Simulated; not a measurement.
# TiS2 (CdI2 type): zero-pressure volume and bulk modulus with r²SCAN

What volume and stiffness does r²SCAN give for TiS2 (CdI2 type)?

Computed with an electronic-structure code (DFT r²SCAN, scalar-relativistic, plane waves, PAW, unless a step's input says otherwise).

2 further runs of the same task are left out: 2 set aside as unsound or not needed. Runs told in other sessions of the task aren't counted.

**1. The system as given**

Symmetry: P-3m1, No. 164, trigonal system. Conventional cell: a = 3.385 Å, b = 3.385 Å, c = 5.786 Å, α = 90.00°, β = 90.00°, γ = 120.00°. Ti (site symmetry -3m) has 6 S at 2.42 Å in its first shell of neighbours. Around S (site symmetry 3m) lie 3 Ti at 2.42 Å.

Coordinates:

```cif
data_structure
_symmetry_space_group_name_H-M 'P 1'
_symmetry_Int_Tables_number 1
_cell_length_a 3.3851
_cell_length_b 3.3851
_cell_length_c 5.7859
_cell_angle_alpha 90.000
_cell_angle_beta 90.000
_cell_angle_gamma 120.000
_cell_volume 57.42
loop_
_atom_site_label
_atom_site_type_symbol
_atom_site_fract_x
_atom_site_fract_y
_atom_site_fract_z
_atom_site_occupancy
Ti1 Ti 0.00000 0.00000 0.00000 1
S1 S 0.33333 0.66667 0.24650 1
S2 S 0.66667 0.33333 0.75350 1
```

At PBE, an earlier run found 1.69 GPa for this cell of 19.139 Å³/atom (8×8×4 mesh), no gap.

**2. At the given cell**

File input.yaml:

```yaml
crystal:
  lattice:
    - [3.3850868906, 0.0, 0.0]
    - [-1.6925434453, 2.9315712413, 0.0]
    - [0.0, 0.0, 5.7859209095]
  atoms:
    - { symbol: Ti, position: [0.0, 0.0, 0.0] }
    - { symbol: S, position: [0.3333333333, 0.6666666667, 0.2465009822] }
    - { symbol: S, position: [0.6666666667, 0.3333333333, 0.7534990178] }
basis:
  ecutwfc: 500
  ecutrho_ratio: 4
kpoints:
  mp_grid: { grid: [8, 8, 4] }
hamiltonian:
  xc: r2scan
scf:
  occupations: { method: gaussian, width: 0.05 }
output:
  forces: true
  stress: true
  eigenvalues: true
relax:
  f_tol: 0.02
  max_steps: 40
  cell: { stress_tol: 0.2, fix: [volume] }
```

Command:

```bash
> dft run input.yaml --threads 4 --pin off --max-ram 8192MiB --backend cpu --events-out ev --progress --plain --runs-dir out
```

The runs that follow: A step to a new volume; A step to a new volume; A step to a new volume; A step to a new volume; Volume × 0.98 of the new zero; Volume × 1.02 of the new zero; Volume × 0.96 of the new zero; Volume × 1.04 of the new zero.

**Question.** What will these runs give? Wanted: volume nearest zero pressure; fit.

**Answer**, as computed:

| quantity | value |
| --- | --- |
| volume nearest zero pressure | 20.227 Å³/atom at 0.01 GPa |
| gap on the mesh there | 0.23 eV |
| fit | no modulus quoted |
| time in all | 76 s |

What this shows: The points don't follow one smooth curve, or give an unlikely pressure derivative, as when the electronic state or the structure changes between volumes; no modulus is quoted. No dispersion term is included, so distances between weakly bound layers or units are the least certain numbers.

**Sources of the measured values.**

Spectroscopic ellipsometry on a bulk crystal at room temperature gives peaks in the in-plane ε₂ near 1.1, 1.5, 1.9 and 3.2 eV, attributed to optical transitions; the upper two may each contain two peaks [1]. They are to be compared with maxima in a calculated ε₂, not with a band gap. Electron–hole attraction shifts spectral weight below its position in an independent-particle calculation.

Powder X-ray diffraction on pristine commercial material gives a stacking period of about 5.69 Å from the 001 reflection [3]. With one layer per cell, this spacing equals c. Thermal expansion makes c at room temperature longer than the static value, by roughly a few hundredths of an ångström. TiS₂ is also known to take up excess titanium between its layers, which alters the spacing.

X-ray photoelectron spectroscopy on powder sintered at 660 °C and washed with carbon disulfide gives Ti 2p binding energies of 458.8 eV (2p3/2) and 464.6 eV (2p1/2), which the authors assign to Ti⁴⁺ [2]. The first is unusually high for the disulfide, where this line usually lies roughly 2 to 3 eV lower, and is close to the TiO₂ value. Surface oxidation is a likely cause, so both energies are doubtful as references for bulk TiS₂.

Sources

[1] "Near-infrared optical properties and proposed phase-change usefulness of transition metal disulfides" (2019, arXiv:1905.09740)
[2] "TiS2 as an Advanced Conversion Electrode for Sodium‐Ion Batteries with Ultra‐High Capacity and Long‐Cycle Life" (2018, doi:10.1002/advs.201801021)
[3] "Long-Term Stability of TiS2–Alkylamine Hybrid Materials" (2022, doi:10.3390/ma15238297)

Wall-clock times with 3 atoms in the input, where recorded: PBE fixed-volume relaxation, 2.8 s; r2SCAN fixed-volume relaxation (9 runs), 5.1 to 15 s each. They ran on 4 threads of Arm Neoverse V2. Each time covers all that its run computed. The hosts were shared with other jobs. The program was a development build.
